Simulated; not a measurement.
# CuO (P1): further runs

One crystal, CuO, is run at these levels: LDA+U, r2SCAN+U; tasks: band structure.

All numbers are computed with an electronic-structure code; they aren't measurements. Logs are shortened: lines on timing, memory, paths and dates and some standing lists are left out, and cuts for length are marked.

**1. The crystal as given**

The typed cell holds 8 atoms: a = 2.900 Å, b = 5.129 Å, c = 5.643 Å, α = 93.94°, β = 101.64°, γ = 97.69°.

**2. Band structure, LDA+U**

Contents of input.yaml:

```yaml
crystal:
  lattice:
    - [-2.34185, 1.7113, 0.0]
    - [0.85003, 0.0, -5.05787]
    - [-2.34185, -5.1339, 0.0]
  atoms:
    - { symbol: Cu, position: [0.24799691, 0.00060149, 0.24329664] }
    - { symbol: Cu, position: [0.74799691, 0.00060149, 0.74329664] }
    - { symbol: Cu, position: [0.99799691, 0.50060149, 0.49329664] }
    - { symbol: Cu, position: [0.49799691, 0.50060149, 0.99329664] }
    - { symbol: O, position: [0.70719691, 0.75060149, 0.28409664] }
    - { symbol: O, position: [0.20719691, 0.75060149, 0.78409664] }
    - { symbol: O, position: [0.78879691, 0.25060149, 0.20249664] }
    - { symbol: O, position: [0.30482166, 0.24578955, 0.75612355] }
hamiltonian:
  xc: lda
  pseudopotentials: { kind: paw }
  hubbard: { sites: [{ species: Cu, l: d, u_eff: 4.5 }] }
kpoints:
  mp_grid: { grid: [9, 5, 5] }
  band_path:
    path:
      - [[0.0, 0.0, -0.5], [0.0, 0.0, 0.0], [0.0, 0.5, 0.0]]
      - [[0.0, 0.5, -0.5], [0.0, 0.0, 0.0], [0.5, -0.5, 0.0]]
      - [[0.5, -0.5, -0.5], [0.0, 0.0, 0.0], [0.5, 0.0, 0.0]]
      - [[0.5, 0.0, -0.5], [0.0, 0.0, 0.0]]
    npoints: 10
scf:
  occupations: { method: fermi_dirac, width: 0.05 }
  n_extra_bands: 20
output:
  forces: true
  stress: true
  eigenvalues: true
  fatbands: true
```

Potentials or basis: built-in PAW.

The run is started by

```console
dft run input.yaml --threads 4 --pin off --max-ram 11264MiB --backend cpu --events-out ev --progress --plain --runs-dir out
```

Log:

```text
Warning: RAYON_NUM_THREADS=4 ignored (pool sized by the plan → 4); use --threads N
Cu: projections on atomic orbitals take those of the free atom [Ne] 3s2 3p6 3d10 4s1, of charge +0.00 (hamiltonian.pseudopotentials.projection_atoms); the dataset's partial waves leave at most 2.0e-6 of an orbital's norm unspanned inside its sphere
O: projections on atomic orbitals take those of the free atom [He] 2s2 2p4, of charge +0.00 (hamiltonian.pseudopotentials.projection_atoms); the dataset's partial waves leave at most 1.9e-8 of an orbital's norm unspanned inside its sphere
scf.n_extra_bands = 20 over 50 filled bands (N_el = 100.0): the run solves 70 bands
Engine: dft, aarch64-unknown-linux-gnu
Pseudopotentials: kind: paw
Pseudopotential: Cu, paw, valence charge 19, recommended cutoff 420 eV (normal), Cu.paw
Pseudopotential: O, paw, valence charge 6, recommended cutoff 420 eV (normal), O.paw
Functional definition: SPW92
  exchange = slater_x
  correlation = pw_c
Crystal: 8 atoms, lattice volume = 81.080 Å³
Basis set: ecut = 420 eV, 1581 PW (Γ)
Bands: 70, of which v1, the nominal top of the filled ones, is band 50 counted from 1 (49 counted from 0)
Symmetry: 1 space group operations
Space group: P1 (ITA 1), of the structure as read, at distance tolerance 4.3e-5 Å
k-points: 113 of 225 (time reversal used)
Non-local potential: Cu, projectors of the file, l = 0: 3, l = 1: 2, l = 2: 3, l = 3: 1
Non-local potential: O, projectors of the file, l = 0: 2, l = 1: 2, l = 2: 1
PAW form: soft (Blöchl's): semilocal exchange-correlation on the pseudo side does not see the compensation charge
PAW frozen core: Cu, regenerated for the run's functional, and the local potential with it (the file was generated under x = pbe(κ = 0.804, μ = 0.2195149727645171), c = pbe(β = 0.06672455060314922))
PAW frozen core: O, regenerated for the run's functional, and the local potential with it (the file was generated under x = pbe(κ = 0.804, μ = 0.2195149727645171), c = pbe(β = 0.06672455060314922))
PAW one-centre angular grid: Cu, 590 points (default); XC on 64 Gauss nodes
PAW one-centre angular grid: O, 110 points (default); XC on 64 Gauss nodes
Initial density: superposition of atomic densities (chi_scale 0.1, normalization cell, long waves of neutral atoms under a Hubbard term (reshape's long-wave potential 0.07 eV rms, cloud 1.98 Å wide))
Initial wavefunctions: pseudopotential atomic-orbital guess
Functional: x = slater, c = lda
SCF iter   1: F=—  HF=-28433.819114 eV  |F-HF|=—  |Δ(HF+E_count)|=         —  Δρ=8.32e-2  dr2=3.83e0  ethr=3.10e-3  ⟨swp⟩=4.6  Hψ=26619  notcnv=0  defer=310
preconditioner: auto → Kerker (q_TF=auto, 2.825 Å⁻¹)  [metal: Δε(μ)=0.001 eV  Ē_g=16.865 eV  σ=0.050 eV  W_gap=0.01  n_scr=34 (ndim 8)  ℏωp=34.0 eV  f_vac=0.000  D(μ)=3.41/eV (n_scr^D=32)]
SCF iter   2: F=—  HF=-28433.884936 eV  |F-HF|=—  |Δ(HF+E_count)|=   6.58e-2  Δρ=6.57e-2  dr2=1.47e0  ethr=3.10e-3  ⟨swp⟩=2.3  Hψ=12708  notcnv=0  defer=1423
SCF iter   3: F=—  HF=-28433.937480 eV  |F-HF|=—  |Δ(HF+E_count)|=   5.25e-2  Δρ=3.42e-2  dr2=6.06e-1  ethr=1.47e-3  ⟨swp⟩=2.0  Hψ=12877  notcnv=0  defer=1423
SCF iter   4: F=—  HF=-28434.185477 eV  |F-HF|=—  |Δ(HF+E_count)|=   2.48e-1  Δρ=4.41e-2  dr2=9.83e-1  ethr=6.06e-4  ⟨swp⟩=2.0  Hψ=12921  notcnv=0  defer=1423
SCF iter   5: F=—  HF=-28434.133040 eV  |F-HF|=—  |Δ(HF+E_count)|=   5.24e-2  Δρ=1.91e-2  dr2=1.63e-1  ethr=6.06e-4  ⟨swp⟩=2.0  Hψ=12127  notcnv=0  defer=1423
SCF iter   6: F=—  HF=-28434.112461 eV  |F-HF|=—  |Δ(HF+E_count)|=   2.06e-2  Δρ=1.14e-2  dr2=7.80e-2  ethr=1.63e-4  ⟨swp⟩=2.0  Hψ=9827  notcnv=0  defer=1423
SCF iter   7: F=—  HF=-28434.105307 eV  |F-HF|=—  |Δ(HF+E_count)|=   7.15e-3  Δρ=5.82e-3  dr2=1.90e-2  ethr=7.80e-5  ⟨swp⟩=2.3  Hψ=9119  notcnv=0  defer=1423
SCF iter   8: F=—  HF=-28434.104707 eV  |F-HF|=—  |Δ(HF+E_count)|=   6.00e-4  Δρ=1.93e-3  dr2=1.98e-3  ethr=1.90e-5  ⟨swp⟩=2.7  Hψ=9894  notcnv=0  defer=1423
SCF iter   9: F=—  HF=-28434.104950 eV  |F-HF|=—  |Δ(HF+E_count)|=   2.43e-4  Δρ=1.76e-3  dr2=2.32e-3  ethr=1.98e-6  ⟨swp⟩=2.0  Hψ=9669  notcnv=0  defer=1423
SCF iter  10: F=—  HF=-28434.104810 eV  |F-HF|=—  |Δ(HF+E_count)|=   1.40e-4  Δρ=6.22e-4  dr2=4.80e-4  ethr=1.98e-6  ⟨swp⟩=1.7  Hψ=8668  notcnv=0  defer=1423
SCF iter  11: F=—  HF=-28434.104783 eV  |F-HF|=—  |Δ(HF+E_count)|=   2.72e-5  Δρ=5.92e-4  dr2=3.74e-4  ethr=4.80e-7  ⟨swp⟩=1.0  Hψ=6642  notcnv=0  defer=1423
SCF iter  12: F=—  HF=-28434.104751 eV  |F-HF|=—  |Δ(HF+E_count)|=   3.23e-5  Δρ=2.88e-4  dr2=7.12e-5  ethr=3.74e-7  ⟨swp⟩=1.6  Hψ=8112  notcnv=0  defer=1423
SCF iter  13: F=—  HF=-28434.104736 eV  |F-HF|=—  |Δ(HF+E_count)|=   1.48e-5  Δρ=1.46e-4  dr2=3.38e-5  ethr=7.12e-8  ⟨swp⟩=2.3  Hψ=9521  notcnv=0  defer=1423
SCF iter  14: F=—  HF=-28434.104734 eV  |F-HF|=—  |Δ(HF+E_count)|=   2.19e-6  Δρ=1.30e-4  dr2=9.69e-6  ethr=3.38e-8  ⟨swp⟩=1.8  Hψ=8934  notcnv=0  defer=1423
SCF iter  15: F=—  HF=-28434.104733 eV  |F-HF|=—  |Δ(HF+E_count)|=   7.60e-7  Δρ=7.05e-5  dr2=2.76e-6  ethr=9.69e-9  ⟨swp⟩=2.2  Hψ=9551  notcnv=0  defer=1423
SCF iter  16: F=—  HF=-28434.104733 eV  |F-HF|=—  |Δ(HF+E_count)|=   2.80e-7  Δρ=3.14e-5  dr2=6.87e-7  ethr=2.76e-9  ⟨swp⟩=2.2  Hψ=8881  notcnv=0  defer=1423
SCF iter  17: F=—  HF=-28434.104733 eV  |F-HF|=—  |Δ(HF+E_count)|=   1.80e-7  Δρ=5.11e-5  dr2=1.76e-6  ethr=6.87e-10  ⟨swp⟩=2.0  Hψ=9559  notcnv=0  defer=1423  recentre
SCF iter  18: F=—  HF=-28434.104733 eV  |F-HF|=—  |Δ(HF+E_count)|=   6.99e-8  Δρ=3.19e-5  dr2=6.51e-7  ethr=6.87e-10  ⟨swp⟩=2.1  Hψ=8559  notcnv=0  defer=1423
SCF iter  19: F=-28434.104733 eV  HF=-28434.104733 eV  |F-HF|=8.00e-8  |Δ(HF+E_count)|=   4.31e-8  Δρ=1.14e-5  dr2=8.98e-8  ethr=1.00e-10  ⟨swp⟩=7.9  Hψ=39525  notcnv=0
SCF 1 converged in 19 iterations: F = -28434.104733 eV  dr2 = 8.98e-8
NSCF: frozen V_eff on 74 k-points
SCF converged after 19 iterations
Free energy (F): -28434.104733 eV
Harris-Foulkes:  -28434.104733 eV  (|F-HF|=8.00e-8)
Internal energy: -28434.072334 eV  (E = F + TS)
E sigma→0 (E₀):  -28434.088533 eV
Entropy (-TS):   -0.032399 eV (-4.050 meV/atom)
Fermi energy:    11.278467 eV
--- Per-component energies (eV) ---
  E_band       = -1791.393536
  E_kinetic    = 1886.283593
  E_local      = -19439.982499  (includes V_loc(G=0)·N_el)
  E_nonlocal   = 1796.292258
  E_hartree    = 8419.462967
  E_xc         = -639.676592
  E_vxc        = -826.337748  (∫ρ·V_xc dr)
  E_hubbard    = 3.640673  (on-site DFT+U / exact-exchange correction)
  E_vhub       = -78.298249  (the Hubbard potential's part of the band-sum identity)
  E_paw        = -6968.580711  (= ΣΔE_a)
  E_vpaw       = -1968.294726  (= ΣTr[D̂ρ^β])
  E_aug_tail   = 0.010847  (compensation charges beyond the density's cutoff)
  E_ewald      = -13493.709196
  E_core_change = 2.186326  (= ΣΔE_core)
  E_smearing   = -0.032399  (= −TS)
  E_closure    = 0.000000  (closes the sum)
  Σ components = -28434.104733   (vs F -28434.104733, Δ=0.00e0)
--- Forces (eV/Å), atoms counted from 1 ---
  atom   1  Cu     0.00120896     0.08003093    -0.01052513
  atom   2  Cu    -0.20814538    -0.57526900     0.37078789
  atom   3  Cu    -0.38060846    -0.23167857     0.34194104
  atom   4  Cu    -1.06557970    -1.31402096    -1.44680159
  atom   5  O      0.21205885     0.47469463    -0.17162666
  atom   6  O      0.13733251     0.53914228     0.19082761
  atom   7  O     -0.27876604    -0.68149291     0.02006550
  atom   8  O      1.58249507     1.70859623     0.70532481
  max |Σ_I F_I| component: 6.54e-6 eV/Å
--- Stress (GPa, compression-positive) ---
       -5.681147       1.291672       2.446776
        1.291671      -1.964110       2.221633
        2.446777       2.221632      -5.109894
  P = ⅓ Tr σ = -4.2517 GPa (-42.517 kbar)
--- Band table (eV; the first three rows and the last of 113) ---
  k-point 0: bands = ["-99.8136", "-99.5513", "-99.4937", "-99.1424", "-57.8931", "-57.7310", "-57.5391", "-57.5128", "-57.4649", "-57.4462", "-57.3019", "-57.1136", "-57.0930", "-57.0603", "-57.0401", "-56.7869", "-8.1893", "-7.3443", "-6.7209", "-6.5084", "2.8990", "3.9250", "4.1792", "5.1868", "5.3583", "5.6957", "5.8057", "6.1301", "6.5674", "6.7292", "6.9399", "7.1195", "7.2468", "7.4098", "7.5492", "7.5614", "7.6267", "7.7508", "7.8567", "7.9163", "8.2574", "8.5374", "8.5610", "8.7436", "8.8605", "9.0352", "9.2658", "9.4743", "11.4277", "11.5602", "11.6645", "12.2966", "13.2960", "16.1939", "17.4026", "17.9759", "18.8980", "19.8106", "22.8496", "22.9863", "24.4608", "25.3535", "26.7113", "27.4564", "27.8792", "28.2276", "28.3993", "28.6198", "29.7166", "30.3997"]
  k-point 1: bands = ["-99.8135", "-99.5512", "-99.4936", "-99.1423", "-57.8932", "-57.7310", "-57.5391", "-57.5128", "-57.4649", "-57.4463", "-57.3019", "-57.1137", "-57.0928", "-57.0607", "-57.0401", "-56.7869", "-8.1271", "-7.4231", "-6.7078", "-6.5241", "3.0033", "3.9312", "4.2942", "5.1960", "5.3652", "5.6685", "5.8034", "6.1705", "6.4669", "6.7646", "6.9004", "7.0620", "7.2329", "7.3661", "7.4374", "7.5644", "7.6182", "7.7030", "7.8395", "7.9240", "8.2507", "8.4657", "8.6288", "8.7379", "8.8955", "8.9607", "9.3051", "9.4373", "11.3233", "11.4963", "11.7259", "12.2129", "13.7042", "16.4207", "17.1140", "18.1757", "19.4675", "19.7377", "21.8494", "23.7035", "24.2645", "24.9327", "26.6325", "27.1629", "27.6460", "28.2571", "28.6343", "28.9940", "29.4622", "30.2132"]
  k-point 2: bands = ["-99.8133", "-99.5509", "-99.4933", "-99.1421", "-57.8932", "-57.7311", "-57.5391", "-57.5129", "-57.4649", "-57.4463", "-57.3019", "-57.1138", "-57.0923", "-57.0613", "-57.0402", "-56.7869", "-7.9808", "-7.5944", "-6.6821", "-6.5553", "3.2597", "3.7217", "4.7820", "5.2257", "5.3961", "5.6107", "5.7891", "5.9060", "6.2647", "6.8749", "6.9054", "6.9915", "7.2116", "7.2909", "7.4339", "7.5372", "7.5649", "7.6516", "7.7706", "7.9314", "8.2151", "8.3699", "8.5216", "8.8448", "8.9634", "9.0261", "9.2794", "9.3952", "11.1452", "11.3895", "11.8232", "12.0886", "14.6327", "15.8267", "17.5312", "18.9488", "19.1289", "20.6431", "20.9357", "22.6301", "24.3967", "25.6560", "25.7663", "26.9445", "27.4829", "28.0876", "28.6068", "28.8856", "29.8814", "30.3545"]
  k-point 112: bands = ["-99.8128", "-99.5503", "-99.4927", "-99.1415", "-57.8924", "-57.7323", "-57.5522", "-57.5124", "-57.4790", "-57.4446", "-57.3112", "-57.1129", "-57.0916", "-57.0600", "-57.0411", "-56.7967", "-7.3549", "-6.8233", "-6.6134", "-6.5293", "3.9415", "4.1658", "4.4428", "4.7410", "5.0844", "5.2274", "5.4360", "5.7937", "5.9537", "6.2488", "6.4989", "6.8518", "7.2162", "7.4052", "7.5758", "7.6230", "7.6671", "7.7296", "7.8393", "8.0434", "8.1370", "8.3029", "8.4235", "8.6558", "8.8868", "9.1321", "9.3696", "9.5282", "10.0522", "10.9679", "11.7774", "12.1418", "15.9907", "16.6862", "17.9106", "18.3567", "19.2765", "20.0785", "21.0702", "22.1634", "22.6314", "23.2920", "24.6906", "25.6186", "25.8227", "26.6277", "27.3699", "28.4907", "29.4252", "29.8954"]
Occupation matrices written to <dir>
```

Run time: 48 s. Hardware: 4 threads of Arm Neoverse V1, shared host; peak memory 0.88 GiB.

Results:

```yaml
Free_energy: -28434.1047 eV
Pressure: -4.3 GPa
Largest_force: 2.433 eV/Å
Band_gap_on_the_k_mesh: none (metal or under the smearing width)
```

Forces in eV/Å, atoms in the order of the input:
```
Cu   0.001  0.080 -0.011
Cu  -0.208 -0.575  0.371
Cu  -0.381 -0.232  0.342
Cu  -1.066 -1.314 -1.447
O    0.212  0.475 -0.172
O    0.137  0.539  0.191
O   -0.279 -0.681  0.020
O    1.582  1.709  0.705
```

Levels at the corners of the path, in eV from the Fermi level:
```tsv
point	band 45	band 46	band 47	band 48	band 49	band 50	band 51	band 52	band 53	band 54
X	-2.30	-2.14	-2.09	-1.88	-0.16	0.09	0.57	0.79	3.71	4.20
Γ	-2.42	-2.24	-2.01	-1.80	0.15	0.28	0.39	1.02	2.02	4.92
Y	-2.61	-2.35	-1.82	-1.72	-0.21	0.27	0.36	0.81	4.03	4.16
L	-2.11	-2.01	-1.93	-1.81	-1.07	-0.89	0.50	0.63	4.81	5.09
Γ	-2.42	-2.24	-2.01	-1.80	0.15	0.28	0.39	1.02	2.02	4.92
Z	-2.52	-2.36	-2.13	-1.89	-0.58	-0.33	-0.15	0.08	5.34	5.88
N	-2.40	-2.36	-1.91	-1.75	-0.50	-0.43	-0.13	0.70	5.09	5.48
Γ	-2.42	-2.24	-2.01	-1.80	0.15	0.28	0.39	1.02	2.02	4.92
M	-2.57	-2.51	-1.75	-1.58	-1.06	-0.92	0.59	1.03	5.14	5.79
R	-2.22	-2.03	-1.97	-1.69	-1.02	-0.03	0.40	1.23	3.58	5.10
Γ	-2.42	-2.24	-2.01	-1.80	0.15	0.28	0.39	1.02	2.02	4.92
```

Eigenvalues of the final occupation matrices:
```csv
site,spin,trace,eigenvalues
site 1,1,4.76,0.79 0.97 0.99 1.00 1.00
site 2,1,4.75,0.79 0.97 0.99 1.00 1.00
site 3,1,4.79,0.83 0.98 0.99 1.00 1.00
site 4,1,4.73,0.77 0.98 0.99 0.99 1.00
```

Caveat: the pressure holds a Pulay correction of +0.9 GPa for the finite cutoff; the run has no spin polarisation; U without spin polarisation on a metal has little footing; the PAW data sets come from PBE, with cores solved anew for the run's functional, which leaves a small shift of forces and pressure; forces of over 1 eV/Å show positions far from the minimum, so gaps and moduli don't describe the material at rest.

**3. Band structure, r2SCAN+U**

input.yaml, as its differences from that of step 2:

```diff
@@ -15,5 +15,5 @@
 hamiltonian:
-  xc: lda
+  xc: r2scan
   pseudopotentials: { kind: paw }
-  hubbard: { sites: [{ species: Cu, l: d, u_eff: 4.5 }] }
+  hubbard: { sites: [{ species: Cu, l: d, u_eff: 5.3 }] }
 kpoints:
@@ -34,2 +34,2 @@
   eigenvalues: true
-  fatbands: true
+  fatbands: false
```

Potentials or basis: built-in PAW.

The run is started by

```console
dft run input.yaml --threads 4 --pin off --max-ram 11264MiB --backend cpu --events-out ev --progress --plain --runs-dir out
```

It took 94 s on 4 threads of Arm Neoverse V1, shared host; peak memory 1.2 GiB.

It converged, with:

```yaml
Free_energy: -28789.3684 eV
Pressure: 4.3 GPa
Largest_force: 2.670 eV/Å
Band_gap_on_the_k_mesh: none (metal or under the smearing width)
```

Forces in eV/Å, atoms in the order of the input:
```
Cu   0.002  0.112 -0.007
Cu  -0.170 -0.533  0.447
Cu  -0.445 -0.235  0.422
Cu  -1.125 -1.378 -1.591
O    0.245  0.280 -0.190
O    0.075  0.302  0.196
O   -0.264 -0.495  0.014
O    1.683  1.948  0.709
```

Stress tensor (GPa, compression positive):
```
3.37 1.34 2.20
1.34 4.25 2.69
2.20 2.69 5.31
```

Levels at the corners of the path, in eV from the Fermi level:
```
point  band 46  band 47  band 48  band 49  band 50  band 51  band 52  band 53
    X    -2.37    -2.33    -2.10    -0.20     0.09     0.58     0.82     4.16
    Γ    -2.53    -2.24    -2.03     0.12     0.29     0.40     1.05     2.40
    Y    -2.67    -2.04    -1.95    -0.25     0.29     0.38     0.82     4.48
    L    -2.25    -2.20    -2.11    -1.06    -0.84     0.51     0.64     5.30
    Γ    -2.53    -2.24    -2.03     0.12     0.29     0.40     1.05     2.40
    Z    -2.63    -2.44    -2.16    -0.62    -0.34    -0.16     0.09     5.93
    N    -2.63    -2.20    -2.03    -0.48    -0.41    -0.15     0.71     5.66
    Γ    -2.53    -2.24    -2.03     0.12     0.29     0.40     1.05     2.40
    M    -2.81    -2.04    -1.84    -1.10    -0.94     0.62     1.10     5.70
    R    -2.30    -2.15    -1.93    -1.17    -0.02     0.43     1.29     4.16
    Γ    -2.53    -2.24    -2.03     0.12     0.29     0.40     1.05     2.40
```

Eigenvalues of the final occupation matrices:
```
  site  spin  trace               eigenvalues
site 1     1   4.75  0.78 0.98 1.00 1.00 1.00
site 2     1   4.74  0.78 0.98 0.99 1.00 1.00
site 3     1   4.79  0.82 0.98 0.99 1.00 1.00
site 4     1   4.72  0.75 0.98 0.99 1.00 1.00
```

Caveat: the run has no spin polarisation; U without spin polarisation on a metal has little footing; the PAW data sets come from PBE, with cores solved anew for the run's functional, which leaves a small shift of forces and pressure; forces of over 1 eV/Å show positions far from the minimum, so gaps and moduli don't describe the material at rest.
